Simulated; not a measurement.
# Fixed-spin-moment curve of Ni3S2

We look at Ni3S2: the coordinates of a database entry, unrelaxed (space group R32), with 5 atoms per cell. Forces or pressure are large there, so the entry is far from the computed equilibrium and may be faulty or of a sample under other conditions, or the chosen U doesn't suit it. Source: COD entry 9000564; the sample's temperature and pressure aren't taken into account, and it need not be the stable phase.

```
Ni S
1.0
     2.87323    1.65886    2.37830
    -2.87323    1.65886    2.37830
     0.00000   -3.31772    2.37830
Ni S
3 2
Direct
  0.50000 0.24700 0.75300
  0.75300 0.50000 0.24700
  0.24700 0.75300 0.50000
  0.25500 0.25500 0.25500
  0.74500 0.74500 0.74500
```

Site labels below count the atoms in this order, from 1.

Method: DFT, PBE+U, PAW, plane waves, scalar-relativistic in a development build ahead of 0.2.0.

```json
{"Hubbard term (Dudarev form)": "U − J = 6.2 eV on Ni d, on Löwdin-orthonormalised all-electron atomic orbitals", "Plane-wave cutoff": "420 eV", "k-point mesh": "5×5×5 (Γ-centred)", "Occupations": "Fermi–Dirac smearing, 0.05 eV", "Valence electrons": "66"}
```

Moments by site are taken inside atomic spheres; the rest lies between them.

A static U favours moments and orbital order; the result depends on U and need not be the measured state.

For a metal this mesh leaves errors of several meV/atom.

Each run fixes N↑ − N↓ and starts with that moment spread in parallel over the Ni atoms; no search for lower states follows. F is the free energy per cell, and F(lowest) that of the lowest run, the runs with a free moment included. A row is the solution that its start led to, not a proven minimum at that M. The run at M = 0 starts without moments and gives the spin-unpolarised solution; a state with cancelling moments wasn't tried, and may lie lower. The program warns that the SCF threshold is loose for stress, so pressures can be off by 0.1 GPa or more.

The run at M = 1.80 μB took 56 s on 2 threads of Arm Neoverse V1, on a shared host, peak memory 0.55 GiB.

| fixed M (μB/cell) | F − F(lowest) (meV/cell) | moments of Ni1 Ni2 Ni3 (μB) | pressure (GPa) |
| --- | --- | --- | --- |
| 0.00 | 587 | 0.00 0.00 0.00 | -0.9 |
| 0.45 | 586 | 0.16 0.16 0.16 | 0.4 |
| 0.90 | 552 | 0.35 0.35 0.35 | 5.6 |
| 1.35 | 428 | 0.53 0.53 0.53 | 12.8 |
| 1.80 | 185 | 0.67 0.67 0.67 | 17.8 |
| 2.25 | 14 | 0.77 0.77 0.77 | 19.9 |
| 2.70 | 0 | 0.85 0.85 0.85 | 20.5 |
| 3.15 | 0 | 0.94 0.94 0.94 | 21.2 |
| 3.60 | 48 | 1.02 1.02 1.02 | 21.9 |

The lowest fixed-moment run is the one at M = 2.70 μB (0 meV). With the constraint released: “parallel moments scaled by 0.1, free total moment [Ni1 0.20, Ni2 0.20, Ni3 0.20 μB]” ends at 0.00 μB, 587 meV; “parallel moments, free total moment [Ni1 2.00, Ni2 2.00, Ni3 2.00 μB]” ends at 0.32 μB, 588 meV (read as a possible saddle point). Even the best free run lies above a fixed-moment row, so it stopped in a local solution. No free run was started from opposed moments.
